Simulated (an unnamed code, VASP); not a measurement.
# Two plane-wave programs on HfO2

File POSCAR:

```
HfO2
1.0
    0.0000000000      2.5488057611      2.5488057611
    2.5488057611      0.0000000000      2.5488057611
    2.5488057611      2.5488057611      0.0000000000
Hf O
1 2
Direct
    0.0000000000      0.0000000000      0.0000000000
    0.2500000000      0.2500000000      0.2500000000
    0.7500000000      0.7500000000      0.7500000000
```

File INCAR.step1:

```
PREC = Accurate
ENCUT = 600
ISMEAR = 0
SIGMA = 0.02
LREAL = False
LASPH = True
NELM = 100
GGA = PE
ALGO = Normal
EDIFF = 1E-4
LWAVE = True
LCHARG = False
```

Contents of INCAR.step2:

```
PREC = Accurate
ENCUT = 600
EDIFF = 1E-6
ISMEAR = 0
SIGMA = 0.02
LREAL = False
LASPH = True
NELM = 100
ALGO = Normal
ISIF = 3
LWAVE = False
LCHARG = False
METAGGA = R2SCAN
LMIXTAU = True
IBRION = 2
NSW = 70
EDIFFG = -0.005
ISTART = 1
```

KPOINTS

```
regular mesh
0
Gamma
  8 8 8
```

Input for the unnamed code:

```yaml
crystal:
  lattice:
    - [0.0, 2.5488057611, 2.5488057611]
    - [2.5488057611, 0.0, 2.5488057611]
    - [2.5488057611, 2.5488057611, 0.0]
  atoms:
    - { symbol: Hf, position: [0.0, 0.0, 0.0] }
    - { symbol: O, position: [0.25, 0.25, 0.25] }
    - { symbol: O, position: [0.75, 0.75, 0.75] }
basis:
  ecutwfc: 500
kpoints:
  mp_grid: { grid: [8, 8, 8] }
hamiltonian:
  xc: r2scan
scf:
  occupations: { method: gaussian, width: 0.02 }
output:
  forces: true
  stress: true
  eigenvalues: true
relax:
  adjacent_minimum: "off"
  f_tol: 0.005
  max_steps: 50
  cell: { stress_tol: 0.05 }
```

Alike in both runs: task relaxation of cell and atoms; functional r2SCAN; k mesh 8 × 8 × 8; occupations gaussian, width 0.02 eV; no spin polarisation.

|  | VASP | unnamed code |
| --- | --- | --- |
| version | VASP 6.6.1 | unnamed code |
| potentials or method | VASP PAW PBE potentials, release 64 (Hf_pv, O) | scalar-relativistic, plane waves, PAW |
| plane-wave cutoff (eV) | 600 | 500 |
| valence electrons in the cell | 22 | 38 |

```csv
,VASP,unnamed code,unnamed code less VASP
"gap on the k mesh at the Fermi level, each at its own relaxed structure (eV)",4.36,4.30,-0.061
relaxed volume (Å³/atom),10.62,10.79,+0.171
relaxed cell length with the largest relative difference (Å),3.558,3.577,+0.0189
energy change over the relaxation (meV/atom),-14,-5,+8.7
```

The two sets of potentials don't hold the same shells in valence.

Caveats: the PAW data sets were made with another functional, which shifts forces and pressure a little (VASP); spin-orbit coupling is left out, which moves the levels of the heavy elements. r2SCAN opens gaps a little over a GGA but as a rule still falls short of measured ones. A k mesh can miss the band edges.

Run times:

- unnamed code: 14 s of wall time on 1 thread of an Intel Xeon Platinum 8375C (Ice Lake), started by `dft run input.yaml --threads 1 --pin off --max-ram 2560MiB --backend cpu --events-out ev --progress --plain --runs-dir out`.

Each run was timed once on a shared host, so it is rough. The unnamed code's time covers its whole relaxation, of 5 steps. The unnamed code was a development build. These times show the scale of the cost.
